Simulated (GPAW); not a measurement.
Crystal: SrFeO3.

```
Sr Fe O
1.0
     3.82881    0.00000    0.00000
     0.00000    3.82881    0.00000
     0.00000    0.00000    3.82881
Sr Fe O
1 1 3
Direct
  0.00000 0.00000 0.00000
  0.50000 0.50000 0.50000
  0.50000 0.50000 0.00000
  0.50000 0.00000 0.50000
  0.00000 0.50000 0.50000
```

The cell is a database's computed one.

Base run:

- Program: GPAW 26.7.0
- Functional: PBEsol
- Potentials or basis: PAW data sets generated in the run's folder for this functional
- Cutoff: 800 eV
- Basis: pw
- k mesh: 6 × 6 × 6
- Occupations: fermi-dirac, width 0.05 eV
- Spin: collinear spin, ferromagnetic start
- Starting moments: [0.0, 3.0, 0.0, 0.0, 0.0] μB
- Hubbard terms: Fe d U = 8 eV

Its results: pressure 10.1 GPa; net moment 4.25 μB per cell; site moments Sr +0.00; Fe +4.19; O +0.00 μB.

After a change of settings the same cell gave: pressure -0.6 GPa; net moment 3.83 μB per cell; site moments Sr +0.01; Fe +3.19; O +0.12 μB. Which change was it?
A. hubbard terms from Fe d U = 8 eV to Fe d U = 1 eV
B. k mesh from 6 × 6 × 6 to 7 × 7 × 7; hubbard terms from Fe d U = 8 eV to none
C. k mesh from 6 × 6 × 6 to 5 × 5 × 5; hubbard terms from Fe d U = 8 eV to none
D. hubbard terms from Fe d U = 8 eV to Fe d U = 3 eV

A.

Caveats: a cell with one magnetic atom can't hold antiferromagnetic order, which such compounds often take.

Runs at the PBE level aren't shown here.

Wall times with 5 atoms in the input: PBEsol single point (2 runs), 40 to 72 s each on one thread of Arm Neoverse V2; PBEsol+U band structure (6 runs), 86 to 93 s each on one thread of AMD EPYC 9R45 (Zen 5); PBEsol band structure, 1.7 min on one thread of AMD EPYC 9R45 (Zen 5). This isn't a like-for-like benchmark. The hosts were shared with other jobs, which can slow a run.
